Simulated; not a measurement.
**From LaGa2 to CaGa$_{2}$**

```
Ga La
1.0
     4.35356    0.00000    0.00000
    -2.17678    3.77029    0.00000
     0.00000    0.00000    4.45652
Ga La
2 1
Direct
  0.33330 0.66670 0.50000
  0.66660 0.33330 0.50000
  0.00000 0.00000 0.00000
```

All energies were calculated with an electronic-structure code (r2SCAN; 500 eV; 9×9×8 Γ-centred mesh; fermi-dirac occupations of width 0.026 eV). Spin: none. Single points at fixed atoms.

Now every La is replaced by Ca on the same fractional sites, and the cell goes from 24.38 to 21.40 Å³ an atom (a = 4.170 Å, b = 4.170 Å, c = 4.263 Å, α = 90.00°, β = 90.00°, γ = 120.00°; 9×9×8 Γ-centred mesh, fermi-dirac occupations of width 0.100 eV).

**Question.** What changes?

**Answer.** The runs give:

```json
{"quantity": "pressure (GPa)", "LaGa2": "-1.6", "CaGa$_{2}$": "3.9"}
{"quantity": "formation energy (eV/atom)", "LaGa2": "-0.816", "CaGa$_{2}$": "-0.567"}
```

Mean Bader charges in e: La +1.48 becomes Ca +1.39; Ga -0.74 → -0.69. Ca is less electronegative than La (Pauling 1.00 against 1.10), and the charges barely move. Neither shows a clear gap on its mesh. At these unrelaxed cells the formation energy of LaGa2 is the lower, by 0.25 eV an atom.

Origins: LaGa2, a database entry at a slightly scaled volume; CaGa2, a known structure type with other elements put in, at an estimated volume. An invented cell need not be a known compound.

Caveats: atoms and cells are not relaxed; pressure is positive in compression; a dash marks a value that doesn't apply or isn't given.

Of two timed runs behind this (inputs of 3 atoms), the shorter took 30 s of wall time and the longer 38 s, on one thread (processor not recorded). The program was a development build.
